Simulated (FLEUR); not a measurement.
# HfS2 (P-3m1) in FLEUR: further runs, part 2 of 2

FLEUR MaX-R8.1 (patched build s14).

### Step 3. Equation of state, LDA (Wigner correlation), 21.77 Å³/atom (volume scaled by 0.94)

Changes to inp.xml since step 2:

```diff
@@ -6,3 +6,3 @@
    <calculationSetup>
-      <cutoffs Kmax="4.32" Gmax="13.4" GmaxXC="13.4" numbands="0"/>
+      <cutoffs Kmax="4.44" Gmax="13.8" GmaxXC="13.8" numbands="0"/>
       <scfLoop itmax="60" minDistance="0.00001" maxIterBroyd="15" imix="Anderson" alpha="0.05" precondParam="0.0" spinf="2.0"/>
@@ -24,3 +24,3 @@
       <xi:include xmlns:xi="http://www.w3.org/2001/XInclude" href="sym.xml"> </xi:include>
-      <bulkLattice scale="1.0">
+      <bulkLattice scale="0.9795861087">
          <bravaisMatrix>
@@ -34,3 +34,3 @@
       <species name="Hafnium (Hf)" element="Hf" atomicNumber="72">
-         <mtSphere radius="2.59" gridPoints="857" logIncrement="0.016"/>
+         <mtSphere radius="2.52" gridPoints="857" logIncrement="0.016"/>
          <atomicCutoffs lmax="10" lnonsphr="8"/>
@@ -49,3 +49,3 @@
       <species name="Sulfur (S)" element="S" atomicNumber="16">
-         <mtSphere radius="1.85" gridPoints="613" logIncrement="0.019"/>
+         <mtSphere radius="1.8" gridPoints="613" logIncrement="0.019"/>
          <atomicCutoffs lmax="7" lnonsphr="5"/>
```

Potentials or basis: all-electron, FLAPW.

Run with:

```sh
$ inpgen -f crystal.txt -profile fastHighL
$ # inp.xml edited to the form shown
$ fleur
```

Wall time 2 min (1 thread of AMD EPYC 7R43 (Zen 3), shared host); peak memory 0.08 GiB.

It converged, with:

```
Free energy                                           : -432134.1131 eV
Band gap on the k mesh                                : 0.93 eV, indirect (least direct gap 1.69 eV)
Valence electrons inside the program's atomic spheres : Hf 23.81; S 3.23 (radii Hf 2.52, S 1.8 bohr)
```

Caveat: the plane-wave cutoff is short for the semicore states, which can make moduli rough; spin-orbit coupling is left out, which moves the levels of the heavy elements; an odd mesh through Γ misses points on the zone boundary, where band edges often lie.

### Step 4. Equation of state, LDA (Wigner correlation), 22.23 Å³/atom (volume scaled by 0.96)

Changes to inp.xml since step 3:

```diff
@@ -24,3 +24,3 @@
       <xi:include xmlns:xi="http://www.w3.org/2001/XInclude" href="sym.xml"> </xi:include>
-      <bulkLattice scale="0.9795861087">
+      <bulkLattice scale="0.9864848297">
          <bravaisMatrix>
```

Run with:

```sh
$ inpgen -f crystal.txt -profile fastHighL
$ # inp.xml edited to the form shown
$ fleur
```

Wall time 2.1 min (1 thread of AMD EPYC 7R43 (Zen 3), shared host); peak memory 0.08 GiB.

Results (log left out):

| Property | Result |
| --- | --- |
| Free energy | -432134.1494 eV |
| Band gap on the k mesh | 0.96 eV, indirect (least direct gap 1.71 eV) |
| Valence electrons inside the program's atomic spheres | Hf 23.76; S 3.22 (radii Hf 2.52, S 1.8 bohr) |

Caveat: the plane-wave cutoff is short for the semicore states, which can make moduli rough; spin-orbit coupling is left out, which moves the levels of the heavy elements; an odd mesh through Γ misses points on the zone boundary, where band edges often lie.

### Step 5. Equation of state, LDA (Wigner correlation), 23.16 Å³/atom

Changes to inp.xml since step 4:

```diff
@@ -24,3 +24,3 @@
       <xi:include xmlns:xi="http://www.w3.org/2001/XInclude" href="sym.xml"> </xi:include>
-      <bulkLattice scale="0.9864848297">
+      <bulkLattice scale="1.0000000000">
          <bravaisMatrix>
```

Run with:

```sh
$ inpgen -f crystal.txt -profile fastHighL
$ # inp.xml edited to the form shown
$ fleur
```

Wall time 2.2 min (1 thread of AMD EPYC 7R43 (Zen 3), shared host); peak memory 0.08 GiB.

Results (log left out):

```
Free energy                                           : -432134.1649 eV
Band gap on the k mesh                                : 1.01 eV, indirect (least direct gap 1.73 eV)
Valence electrons inside the program's atomic spheres : Hf 23.68; S 3.21 (radii Hf 2.52, S 1.8 bohr)
```

Caveat: the plane-wave cutoff is short for the semicore states, which can make moduli rough; spin-orbit coupling is left out, which moves the levels of the heavy elements; an odd mesh through Γ misses points on the zone boundary, where band edges often lie.

### Step 6. Equation of state, LDA (Wigner correlation), 24.08 Å³/atom (volume scaled by 1.04)

Changes to inp.xml since step 5:

```diff
@@ -24,3 +24,3 @@
       <xi:include xmlns:xi="http://www.w3.org/2001/XInclude" href="sym.xml"> </xi:include>
-      <bulkLattice scale="1.0000000000">
+      <bulkLattice scale="1.0131594038">
          <bravaisMatrix>
```

Potentials or basis: all-electron, FLAPW.

Run with:

```sh
$ inpgen -f crystal.txt -profile fastHighL
$ # inp.xml edited to the form shown
$ fleur
```

Run time: 2.5 min. Hardware: 1 thread of AMD EPYC 7R43 (Zen 3), shared host; peak memory 0.09 GiB.

Results (log left out):

* Free energy: -432134.1163 eV
* Band gap on the k mesh: 1.05 eV, indirect (least direct gap 1.75 eV)
* Valence electrons inside the program's atomic spheres: Hf 23.61; S 3.19 (radii Hf 2.52, S 1.8 bohr)

Caveat: the plane-wave cutoff is short for the semicore states, which can make moduli rough; spin-orbit coupling is left out, which moves the levels of the heavy elements; an odd mesh through Γ misses points on the zone boundary, where band edges often lie.

### Step 7. Equation of state, LDA (Wigner correlation), 24.55 Å³/atom (volume scaled by 1.06)

Changes to inp.xml since step 6:

```diff
@@ -24,3 +24,3 @@
       <xi:include xmlns:xi="http://www.w3.org/2001/XInclude" href="sym.xml"> </xi:include>
-      <bulkLattice scale="1.0131594038">
+      <bulkLattice scale="1.0196128224">
          <bravaisMatrix>
```

Run with:

```sh
$ inpgen -f crystal.txt -profile fastHighL
$ # inp.xml edited to the form shown
$ fleur
```

Run time: 2.3 min. Hardware: 1 thread of AMD EPYC 7R43 (Zen 3), shared host; peak memory 0.09 GiB.

Results (log left out):

```yaml
Free_energy: -432134.0717 eV
Band_gap_on_the_k_mesh: 1.07 eV, indirect (least direct gap 1.75 eV)
Valence_electrons_inside_the_program's_atomic_spheres: Hf 23.58; S 3.18 (radii Hf 2.52, S 1.8 bohr)
```

Caveat: the plane-wave cutoff is short for the semicore states, which can make moduli rough; spin-orbit coupling is left out, which moves the levels of the heavy elements; an odd mesh through Γ misses points on the zone boundary, where band edges often lie.

### Step 8. Equation of state, LDA (Wigner correlation)

This step only gathers the single runs of the series.

Results:

```yaml
Equilibrium_volume: 22.89 Å³/atom
Bulk_modulus_at_fixed_shape_and_positions: 97 GPa
```

Energy against volume, from the lowest point:
```csv
volume (Å³/atom),energy (meV/atom)
21.768,17.26
22.231,5.18
23.157,0.00
24.084,16.20
24.547,31.05
```

Caveat: the plane-wave cutoff is short for the semicore states, which can make moduli rough; the cell was scaled at fixed shape and fractional positions, which overstates the stiffness of a crystal with free parameters, most of all of layers and chains. The run has no spin-orbit coupling, so splittings on Hf are missing.

### Step 9. Comparison with measurements

Step 2. A measured gap of HfS2 is 1.96 eV (indirect; quoted in “Stress-Tuned Optical Transitions in Layered 1T-MX2 (M= Hf, Zr, Sn; X= S, Se) Crystals”, 2022, arxiv:2210.12074); the calculated 0.98 eV misses it by -0.98 eV. Spin-orbit coupling on Hf is left out. The value is that of LDA (Wigner correlation), without temperature or zero-point motion. The cell is a database's relaxed one, not the measured one, which moves gaps too.
